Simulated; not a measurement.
A 6-atom cell of NaOH (Cmcm) from a materials database at its r2SCAN+rVV10 geometry, run in a PAW code at 4 levels of theory. Spin-unpolarised throughout; all numbers are computed.

The LDA input:
```yaml
crystal:
  lattice:
    - [1.6837397135, -5.4259465962, 0.0]
    - [1.6837397135, 5.4259465962, 0.0]
    - [0.0, 0.0, 3.3557784348]
  atoms:
    - { symbol: Na, position: [0.3403135971, 0.6596864029, 0.25] }
    - { symbol: Na, position: [0.6596864029, 0.3403135971, 0.75] }
    - { symbol: H, position: [0.0417007635, 0.9582992365, 0.25] }
    - { symbol: H, position: [0.9582992365, 0.0417007635, 0.75] }
    - { symbol: O, position: [0.8696135744, 0.1303864256, 0.75] }
    - { symbol: O, position: [0.1303864256, 0.8696135744, 0.25] }
kpoints:
  mp_grid: { grid: [8, 8, 8] }
  band_path:
    path:
      - [0.0, 0.0, 0.0]
      - [-0.5, 0.5, 0.0]
      - [-0.2740734808, 0.7259265192, 0.0]
      - [0.2740734808, 0.2740734808, 0.0]
      - [0.0, 0.0, 0.5]
      - [0.2740734808, 0.2740734808, 0.5]
      - [-0.2740734808, 0.7259265192, 0.5]
      - [-0.5, 0.5, 0.5]
      - [0.0, 0.5, 0.0]
    npoints: 1
hamiltonian:
  xc: lda
scf:
  occupations: { method: fixed }
  n_extra_bands: 5
output:
  forces: true
  stress: true
  eigenvalues: true
```

Main results, then, where recorded, the levels near the gap in eV from the Fermi energy (columns number the bands from 0), one row a point of the path (Γ, Y, C₀, Σ₀, Z, A₀, E₀, T, S):
```
Crystal: 6 atoms, lattice volume = 61.316 Å³
Symmetry: 8 space group operations
Space group: Cmcm (ITA 63)
```
```
Basis set: ecut = 420 eV, 1201 PW (Γ)
Bands: 21, of which v1, the nominal top of the filled ones, is band 16 counted from 1 (15 counted from 0)
k-points: 105 of 512
Free energy (F): -4078.013136 eV
Fermi energy:    1.831061 eV
--- Forces (eV/Å), atoms counted from 1 ---
  atom   1  Na      0.00000      0.08978      0.00000
  atom   2  Na      0.00000    -0.08978      0.00000
  atom   3  H       0.00000      0.63656      0.00000
  atom   4  H       0.00000    -0.63656      0.00000
  atom   5  O       0.00000      0.60460      0.00000
  atom   6  O       0.00000    -0.60460      0.00000
--- Stress (GPa, compression-positive) ---
       -1.964077       0.000000       0.000000
        0.000000       1.135948       0.000000
        0.000000       0.000000      -2.552457
  P = ⅓ Tr σ = -1.1269 GPa (-11.269 kbar)
```
```tsv
band_12	band_13	band_14	band_15	band_16	band_17	band_18
-0.498	-0.268	-0.206	0.000	2.915	8.559	8.762
-0.426	-0.344	-0.175	-0.028	4.075	6.518	10.083
-1.956	-1.322	-0.388	-0.114	5.944	7.044	8.817
-1.956	-1.322	-0.388	-0.114	5.944	7.044	8.817
-1.799	-1.799	-0.224	-0.224	6.591	6.591	9.646
-1.405	-1.405	-1.052	-1.052	8.356	8.356	8.480
-1.405	-1.405	-1.052	-1.052	8.356	8.356	8.480
-1.450	-1.450	-0.223	-0.223	6.277	6.277	9.601
-1.954	-1.391	-0.400	-0.101	6.202	6.606	9.188
```

The LDA gap is direct at Γ: 2.92 eV.

r2SCAN. Against the first input these blocks differ (the band path and keys that only write files left aside):
```yaml
hamiltonian:
  xc: r2scan
```

```
Basis set: ecut = 500 eV, 1541 PW (Γ)
Bands: 21, of which v1, the nominal top of the filled ones, is band 16 counted from 1 (15 counted from 0)
k-points: 105 of 512
Free energy (F): -4149.674596 eV
Fermi energy:    1.742411 eV
--- Forces (eV/Å), atoms counted from 1 ---
  atom   1  Na      0.00000      0.00168      0.00000
  atom   2  Na      0.00000    -0.00168      0.00000
  atom   3  H       0.00000    -0.05310      0.00000
  atom   4  H       0.00000      0.05310      0.00000
  atom   5  O       0.00000    -0.05756      0.00000
  atom   6  O       0.00000      0.05756      0.00000
--- Stress (GPa, compression-positive) ---
        0.706418       0.000000       0.000000
        0.000000       0.435299       0.000000
        0.000000       0.000000       0.700741
  P = ⅓ Tr σ = 0.6142 GPa (6.142 kbar)
```
```tsv
band_12	band_13	band_14	band_15	band_16	band_17	band_18
-0.484	-0.271	-0.210	0.000	3.787	9.741	9.823
-0.426	-0.333	-0.170	-0.040	4.974	7.520	11.131
-1.868	-1.285	-0.379	-0.111	6.844	7.926	9.887
-1.868	-1.285	-0.379	-0.111	6.844	7.926	9.887
-1.695	-1.695	-0.231	-0.231	7.465	7.465	10.757
-1.366	-1.366	-1.022	-1.022	9.336	9.336	9.465
-1.366	-1.366	-1.022	-1.022	9.336	9.336	9.465
-1.395	-1.395	-0.230	-0.230	7.173	7.173	10.730
-1.872	-1.345	-0.390	-0.098	7.170	7.405	10.272
```

r2SCAN gives a direct gap of 3.79 eV at Γ. The mean pressure at these positions is +0.61 GPa, compression counted positive.

DDH-PBE0. Against the first input these blocks differ (the band path and keys that only write files left aside):
```yaml
crystal:
  host: atoms
kpoints:
  mp_grid: { grid: [4, 4, 4] }
hamiltonian:
  xc:
    exchange: pbe
    correlation: pbe
    exx: { coeff: inverse_dielectric }
```

```
ε∞ on k-mesh 4×4×4 of a primitive cell: xx 2.3328, yy 2.3368, zz 2.4618; 3/Tr ε∞, of that cell with its empty space = 0.4206776030080888
Basis set: ecut = 420 eV, 1201 PW (Γ)
Bands: 21, of which v1, the nominal top of the filled ones, is band 16 counted from 1 (15 counted from 0)
k-points: 21 of 64
hybrid outer 1: dexx = +4.649e-2 eV, tail = 2.05e-4 eV
hybrid outer 2: dexx = +5.761e-6 eV, tail = 1.92e-7 eV, Δε = 7.07e-3 eV, ΔF = 8.92e-3 eV/Å
hybrid outer 3: dexx = +7.582e-9 eV, tail = 4.87e-9 eV, Δε = 1.32e-4 eV, ΔF = 2.56e-4 eV/Å
Free energy (F): -4143.241146 eV
Fermi energy:    -0.688668 eV
--- Forces (eV/Å), atoms counted from 1 ---
  atom   1  Na      0.00000      0.05128      0.00000
  atom   2  Na      0.00000    -0.05128      0.00000
  atom   3  H       0.00000    -0.62930      0.00000
  atom   4  H       0.00000      0.62930      0.00000
  atom   5  O       0.00000    -0.62816      0.00000
  atom   6  O       0.00000      0.62816      0.00000
--- Stress (GPa, compression-positive) ---
        0.338768       0.000000       0.000000
        0.000000      -1.994411       0.000000
        0.000000       0.000000       0.255589
  P = ⅓ Tr σ = -0.4667 GPa (-4.667 kbar)
```
```tsv
band_12	band_13	band_14	band_15	band_16	band_17	band_18
-0.557	-0.307	-0.260	0.000	7.402	13.292	13.662
-0.488	-0.383	-0.197	-0.063	8.664	11.193	14.830
-2.032	-1.425	-0.439	-0.132	10.571	11.728	13.631
-2.032	-1.425	-0.439	-0.132	10.571	11.728	13.631
-1.844	-1.844	-0.277	-0.277	11.262	11.262	14.501
-1.520	-1.520	-1.137	-1.137	12.925	12.925	13.400
-1.520	-1.520	-1.137	-1.137	12.925	12.925	13.400
-1.513	-1.513	-0.275	-0.275	10.925	10.925	14.555
-2.029	-1.494	-0.453	-0.118	11.033	11.038	14.022
```

With DDH-PBE0 the gap is 7.40 eV and direct, at Γ. With the atoms held, the mean pressure is -0.5 GPa (compression positive). The stress of a hybrid is loosely converged here.

Question: In the first input these blocks are replaced (the band path and keys that only write files left aside):
```yaml
kpoints:
  mp_grid: { grid: [4, 4, 4] }
hamiltonian:
  xc: r2scan0
```
What comes out?

Answer:
```
Basis set: ecut = 500 eV, 1541 PW (Γ)
Bands: 21, of which v1, the nominal top of the filled ones, is band 16 counted from 1 (15 counted from 0)
k-points: 21 of 64
hybrid outer 1: dexx = +4.199e-3 eV, tail = 1.42e-5 eV
hybrid outer 2: dexx = +1.579e-7 eV, tail = 5.61e-9 eV, Δε = 1.55e-3 eV, ΔF = 2.76e-3 eV/Å
Free energy (F): -4148.336472 eV
Fermi energy:    0.173848 eV
--- Forces (eV/Å), atoms counted from 1 ---
  atom   1  Na      0.00000      0.04177      0.00000
  atom   2  Na      0.00000    -0.04177      0.00000
  atom   3  H       0.00000    -0.49464      0.00000
  atom   4  H       0.00000      0.49464      0.00000
  atom   5  O       0.00000    -0.46931      0.00000
  atom   6  O       0.00000      0.46931      0.00000
--- Stress (GPa, compression-positive) ---
       -0.137821       0.000000       0.000000
        0.000000      -2.119743       0.000000
        0.000000       0.000000      -0.161520
  P = ⅓ Tr σ = -0.8064 GPa (-8.064 kbar)
```
```tsv
band_12	band_13	band_14	band_15	band_16	band_17	band_18
-0.532	-0.294	-0.242	0.000	6.023	12.043	12.231
-0.467	-0.366	-0.188	-0.054	7.263	9.844	13.502
-1.977	-1.374	-0.419	-0.126	9.154	10.302	12.256
-1.977	-1.374	-0.419	-0.126	9.154	10.302	12.256
-1.788	-1.788	-0.261	-0.261	9.832	9.832	13.122
-1.468	-1.468	-1.097	-1.097	11.558	11.558	11.971
-1.468	-1.468	-1.097	-1.097	11.558	11.558	11.971
-1.469	-1.469	-0.259	-0.259	9.506	9.506	13.160
-1.976	-1.439	-0.431	-0.112	9.614	9.620	12.645
```
r2SCAN0 gives a direct gap of 6.02 eV at Γ. The mean pressure at these positions is -0.8 GPa, compression counted positive. (The program warns that its thresholds are loose for a hybrid's stress.)

Small level splittings and stresses of the hybrids carry the error of their coarser meshes.

Totals of different functionals can't be compared.

The meshes of the hybrids are coarse, so their gaps aren't converged to the digits shown.

Run times: 8 timed runs behind this (inputs of 6 atoms) needed 2.5 to 51 s of wall time each (median 21 s), on 4 threads of AMD EPYC 7R43 (Zen 3). For example: LDA single point, 2.5 s; PBE band structure, 3.1 s; r2SCAN single point, 6.2 s; r2SCAN+rVV10 relaxation, 30 s; r2SCAN0 single point, 42 s. Launch command: `dft run input.yaml --threads 4 --pin off --max-ram 7372MiB --backend cpu --events-out ev --progress --plain --runs-dir out`. Each time covers all that its run computed. The machines were shared, and the program was a development build.
